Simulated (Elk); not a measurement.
## Sb: Kohn–Sham core eigenvalues

```yaml
crystal:
  lattice:
    - [-1.87134, 1.87134, 1.87134]
    - [1.87134, -1.87134, 1.87134]
    - [1.87134, 1.87134, -1.87134]
  atoms:
    - { symbol: Sb, position: [0.00000, 0.00000, 0.00000] }
```

Conventional cell: a = 3.743 Å, b = 3.743 Å, c = 3.743 Å, α = 90.00°, β = 90.00°, γ = 90.00°. Sb (atom 1) is surrounded by 8 Sb at 3.24 Å.

The cell is the one relaxed in the Materials Project (mp-7761), not relaxed further here; entries there can be hypothetical.

Method: DFT, PBE, all-electron APW+lo, Dirac cores, scalar-relativistic bands in Elk 11.2.3 with local patches.

The runs use a Γ-centred 12×12×12 k mesh, Fermi–Dirac smearing of 0.0816 eV, R·Kmax = 8 on the mean sphere radius, lmax = 10, no spin polarisation; no run of a second program bears this one out, and levels, gaps and moments can depend on Elk's basis and start.

Levels are Kohn–Sham eigenvalues in eV below the Fermi level. Cores are solved by the Dirac equation on point nuclei, without Breit or QED terms; the bands are scalar-relativistic. These are initial-state values: measured binding energies are usually larger (except deep s levels of the heaviest atoms), while splittings and shifts carry over better.

Sb (sphere radius 2.60 bohr, 48.90 e inside): 1s 30281.0, 2s 4602.9, 2p1/2 4305.8, 2p3/2 4053.9, 3s 899.03, 3p1/2 777.61, 3p3/2 731.14, 3d3/2 516.84, 3d5/2 507.18, 4s 144.45, 4p1/2 103.40, 4p3/2 94.82

**Question.** What are the spin–orbit splittings of the core shells of Sb?

**Answer.** 2p 251.9 eV, 3p 46.5 eV, 3d 9.7 eV, 4p 8.6 eV.

Shifts from these values (positive: deeper below the Fermi level) under changes of the run:

```tsv
change	Sb 1s (eV)	Sb 4p3/2 (eV)
functional AM05	?	-0.24
functional PBEsol	?	-0.21
volume scaled by 0.94	+0.01	+0.04
volume scaled by 0.98	0.00	+0.01
volume scaled by 1.01	0.00	-0.01
volume scaled by 1.04	0.00	-0.02
volume scaled by 0.96	+0.01	+0.02
volume scaled by 0.99	0.00	+0.01
volume scaled by 1.02	0.00	-0.01
volume scaled by 1.06	0.00	-0.02
```

**Question.** Give the missing entry: row "functional PBEsol", column "Sb 1s (eV)".

**Answer.** -15.66.

**Question.** What belongs in the row "functional AM05", column "Sb 1s (eV)"?

**Answer.** -32.62.

Run times: 11 timed runs behind this took 9 to 30 s of wall time each (median 21 s), on one thread of Arm Neoverse N1 (where recorded). Some hosts were shared, so the times are rough.
